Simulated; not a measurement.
# AlRh: a vibration from a frozen displacement

These are results of an electronic-structure code, DFT PBEsol, scalar-relativistic, plane waves, PAW, not measurements. Settings: plane waves to 420 eV, k-mesh 16×16×16 (Γ-centred), Gaussian smearing 0.15 eV. No spin polarisation. Energies are free energies at this smearing, counted from the undisturbed cell; pressure is positive in compression.

Zero of the scan (as given, not relaxed at this level; it stands at -1.1 GPa, and it needn't be the usual structure):

```
CELL_PARAMETERS angstrom
2.97732 0.00000 0.00000
0.00000 2.97732 0.00000
0.00000 0.00000 2.97732
ATOMIC_POSITIONS crystal
Al 0.00000 0.00000 0.00000
Rh 0.50000 0.50000 0.50000
```

Every Rh atom is moved by x along the Cartesian unit vector (0.707, -0.707, 0.000); the cell and all other atoms stay fixed. The cell's volume is 26.39 Å³; the moved atoms weigh 102.906 u together and the others 26.982 u. Some rows repeat others by symmetry and weren't run.

| x (Å) | ΔE (meV/cell) | total force on the moved atoms along the move (eV/Å) | pressure (GPa) |
| --- | --- | --- | --- |
| -0.2000 | 132.82 | 1.3777 | 1.9211 |
| -0.1750 | 100.81 | 1.1853 | 1.2094 |
| -0.1500 | 73.49 | 1.0008 | 0.5954 |
| -0.1000 | 32.28 | 0.6518 | -0.3442 |
| -0.0500 | 8.01 | 0.3212 | -0.9051 |
| 0.0000 | 0.00 | 0.0000 | -1.0916 |
| 0.0500 | 8.01 | -0.3212 | -0.9051 |
| 0.1000 | 32.28 | -0.6518 | -0.3442 |
| 0.1500 | 73.49 | -1.0008 | 0.5954 |
| 0.1750 | 100.81 | -1.1853 | 1.2094 |
| 0.2000 | 132.82 | -1.3777 | 1.9211 |

Question: What frequency belongs to this motion?

Answer: The force constant is k = −dF/dx = 6.423 eV/Å², from the parabola through x = -0.0500, 0 and 0.0500. In every cell the moved atoms swing against the rest, so the mass is μ = m₁m₂/(m₁ + m₂) = 21.377 u, and ν̃ = 521.5 cm⁻¹ × √(|k|/μ) = 286 cm⁻¹, at this cell's pressure of -1.1 GPa. To first order in x, and within 1 %, the force on every atom lies along the move and, within each of the two groups, in proportion to the atom's mass, so this is itself a mode at the zone centre of this cell.

Question: How far does the harmonic law reach?

Answer: At x = -0.200 Å, kx²/2 = 128.47 meV against the computed 132.82 meV (+3.4 %): the well is still close to harmonic there.

Question: The pressure changes with x². What does that say about the frequency under compression?

Answer: With E = k(V)x²/2, k ∝ V^(−2γ) and x scaling with the cell as V^(1/3), P − P0 = −∂E/∂V = (2γ − 2/3) ΔE/V. At x = 0.1000 Å, V(P − P0) = 26.39 × 0.74734 / 160.2 eV = 123.11 meV and ΔE = 32.28 meV, so γ = 1/3 + V(P − P0)/(2ΔE) = 2.24. This is the Grüneisen parameter of the motion under uniform scaling of the cell: shrinking the cell evenly by 1 % in volume raises the frequency by about 2.24 %.

In a metal these slopes depend on the k mesh and the smearing.

Run times: 6 of the runs behind this (PBEsol single point; inputs of 2 atoms) needed 3.3 to 20 s of wall time each (median 20 s), on one thread (processor not recorded). Launch command: `dft run input.yaml --threads 1 --pin off --max-ram 1228MiB --backend cpu --events-out ev --progress --plain --runs-dir out`. The program was a development build.
